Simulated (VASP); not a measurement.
Runs of VASP 6.6.1 on TlI. Symmetry: Pm-3m, No. 221, cubic system. The conventional cell has a = 4.198 Å, b = 4.198 Å, c = 4.198 Å, α = 90.00°, β = 90.00°, γ = 90.00°. Around Tl (site symmetry m-3m) lie 8 I at 3.64 Å. I (site symmetry m-3m) is surrounded by 8 Tl at 3.64 Å. 

```tsv
task	level	spin	cell	k mesh	smearing	optimiser	gap on the mesh (eV)	pressure (GPa)
core levels	SCAN+D3	SOC, no magnetisation	as given	5 × 5 × 5	gaussian 0.05 eV	-	-	-0.1
relaxation of the atoms	PBE+ULG	off	atoms relaxed from: atoms moved at random, drawn with an rms of 0.05 Å	6 × 6 × 6	gaussian 0.05 eV	vasp	1.62	-0.1
single point	PBE	off	as given	6 × 6 × 6	gaussian 0.02 eV	-	1.62	1.2
electrostatic potential	PBE+TS	off	as given	6 × 6 × 6	gaussian 0.1 eV	-	1.62	(a)
relaxation of the atoms	optB86b-vdW	off	atoms relaxed from: atoms moved at random, drawn with an rms of 0.02 Å	6 × 6 × 6	fermi-dirac 0.05 eV	BFGS	1.60	-0.1
```

Alike in all rows: potentials or basis VASP PAW PBE potentials, release 64 (Tl_d, I); cutoff (eV) 520.

Problem. Fill in the values left out.

Solution. (a) 0.9.

Caveats: spin-orbit coupling is left out, which as a rule narrows the gap of such compounds by several tenths of an eV (some runs); the PAW data sets were made with another functional, which shifts forces and pressure a little (some runs); the relaxation stopped at its first step, so nothing moved (some runs).

A k mesh can miss the band edges, and rows without SOC leave out spin-orbit coupling on I, Tl.

Timing: 5 timed runs behind this (inputs of 2 atoms) took 8.5 s to 2.8 min of wall time each (median 62 s), on one MPI rank of AMD EPYC 9R45 (Zen 5). For example: PBE single point, 8.5 s; optB86b-vdW relaxation, 62 s. Launch command of the longest: `mpirun -np 1 vasp_ncl > vasp.out`. The times give a sense of scale, and aren't a controlled comparison. The hosts were shared with other jobs.
